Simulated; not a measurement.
## Equilibrium volume of YN by functional

Space group Fm-3m (No. 225). a = 4.877 Å, b = 4.877 Å, c = 4.877 Å, α = 90.00°, β = 90.00°, γ = 90.00°
```
atom  site  symmetry       x       y       z
   Y    4a      m-3m  0.0000  0.0000  0.0000
   N    4b      m-3m  0.5000  0.0000  0.0000
```

The runs use the primitive cell with vectors (0.000, 2.438, 2.438), (2.438, 0.000, 2.438), (2.438, 2.438, 0.000) Å, to which the k mesh refers.

The cell is COD entry 9008768, as deposited and not checked against the literature; nothing was relaxed.

All-electron LAPW, scalar-relativistic.

Settings: a Γ-centred 9×9×9 k mesh, Fermi–Dirac smearing of 0.03 eV, basis error target 0.5 meV/atom, no spin polarisation.

With PBE, a Birch–Murnaghan fit over five volumes gives V0 = 14.76 Å³/atom, B0 = 159.2 GPa and B0′ = 4.19. At the listed cell (14.50 Å³/atom) the functionals give these pressures:

| functional | P (GPa) |
| --- | --- |
| PBE | 2.99 |
| LDA | -5.91 |
| PBEsol | -2.07 |
| r²SCAN | 2.02 |

Q: Taking the stiffness at this cell, B = B0 + B0′P = 171.7 GPa, to hold for all functionals, estimate each one's zero-pressure volume for this shape.

A: Murnaghan's form from the cell, V0 = V (1 − B0′P/B)^(−1/B0′), gives LDA 14.04, PBEsol 14.33, r²SCAN 14.68 Å³/atom, against 14.76 for PBE; in length, LDA -1.7 %, PBEsol -1.0 %, r²SCAN -0.2 % from PBE. Each functional's own stiffness differs, by 20 to 30 % at times, and the shifts of volume are uncertain by as much.

Time and hardware: 15 timed runs behind this (inputs of 2 atoms) needed 7 to 13 s of wall time each (median 9.9 s), on one thread of Arm Neoverse V1 (where recorded). Some hosts were shared with other jobs. The program was a development build.
